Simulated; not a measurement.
**AlGaP2: single point with PBE**

The system is AlGaP2.

```
Ga P Al
1.0
     3.86549    0.00000    0.00000
     0.00000    3.86549    0.00000
     0.00000    0.00000    5.45561
Ga P Al
1 2 1
Direct
  0.00710 0.00798 0.00707
  0.49866 0.98765 0.74975
  0.99556 0.50785 0.25224
  0.50500 0.50636 0.49885
```

The cell comes from a database or a generator and needn't be the stable form of this composition.

The cell isn't the ideal one: atoms moved at random, drawn with an rms of 0.05 Å.

- Program: an electronic-structure code
- Task: single point
- Functional: PBE
- Potentials or basis: all-electron LAPW, scalar-relativistic
- Cutoff: 281 eV (chosen from the basis error)
- Basis error allowed: 0.001 eV/atom
- k mesh: 7 × 7 × 5
- Occupations: fermi-dirac, width 0.05 eV
- Spin: no spin polarisation

* Pressure: 2.2 GPa
* Largest force: 0.873 eV/Å
* Band gap on the k mesh: 1.46 eV, indirect (least direct gap 1.58 eV)
* Loewdin charges: Ga +0.11; P -0.19, -0.18; Al +0.36 e

Forces in eV/Å, atoms in the order of the input:
```
Ga  -0.282 -0.085 -0.449
P    0.269  0.813  0.171
P    0.408 -0.055  0.066
Al  -0.395 -0.674  0.211
```

Stress tensor (GPa, compression positive):
```
 1.83 -0.04 -1.09
-0.04  2.49  1.14
-1.09  1.14  2.24
```

Levels at points of the mesh, in eV from the valence-band top:
```
           k point  band 26  band 27  band 28  band 29  band 30  band 31  band 32  band 33
(0.00, 0.00, 0.00)    -2.49    -0.27    -0.12     0.00     1.58     1.76     2.71     4.05
```

Run time: 83 s on 2 threads of Arm Neoverse V2 (shared host), peak memory 0.82 GiB.

Caveat: an odd mesh through Γ misses points on the zone boundary, where band edges often lie.
